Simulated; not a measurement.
**Bands of Li3Bi**

```
Li Bi
1.0
     0.00000    3.34550    3.34550
     3.34550    0.00000    3.34550
     3.34550    3.34550    0.00000
Li Bi
3 1
Direct
  0.75000 0.75000 0.75000
  0.50000 0.50000 0.50000
  0.25000 0.25000 0.25000
  0.00000 0.00000 0.00000
```

Atoms are numbered in the order listed.

The cell is the one relaxed in the Materials Project (mp-23222), not relaxed further here; entries there can be hypothetical.

No spin–orbit coupling, which matters for the heavy atoms here.

The calculation used DFT, r2SCAN, all-electron LAPW, scalar-relativistic.

Numerical set-up: a Γ-centred 8×8×8 k mesh, Fermi–Dirac smearing of 0.01 eV, basis error target 1 meV/atom, no spin polarisation.

Points in fractions of the reciprocal vectors of this cell: Γ (0, 0, 0), X (0.5, 0, 0.5), U (0.625, 0.25, 0.625), K (0.375, 0.375, 0.75), L (0.5, 0.5, 0.5), W (0.5, 0.25, 0.75). The path joins them by straight lines in the order Γ–X–U–K–Γ–L–W–X; legs that retrace an earlier one aren't tabulated. Energies are in eV from the top of the valence band.

**Question.** Is there a gap, and where are the band edges?

**Answer.** 0.77 eV, indirect from the line K (0.375, 0.375, 0.75)–Γ to X (0.5, 0, 0.5).

**Question.** List the levels between -14 and 3 eV at the symmetry points.

**Answer.** 
Γ: -11.11, -0.01 (×3), 1.58
X: -10.38, -3.53, -2.23 (×2), 0.77
U: -10.40, -3.23, -3.06, -1.84, 1.60
K: -10.40, -3.23, -3.06, -1.84, 1.60
L: -10.58, -4.01, -0.69 (×2), 2.14, 2.59 (×2)
W: -10.38, -2.98 (×2), -2.56, 2.90

The run behind this (4 atoms in its input) took 14 s on one thread (processor not recorded). Launch command: `dft run input.yaml --threads 1 --pin off --max-ram 4096MiB --backend cpu --events-out ev --progress --plain --runs-dir out`. The program was a development build.
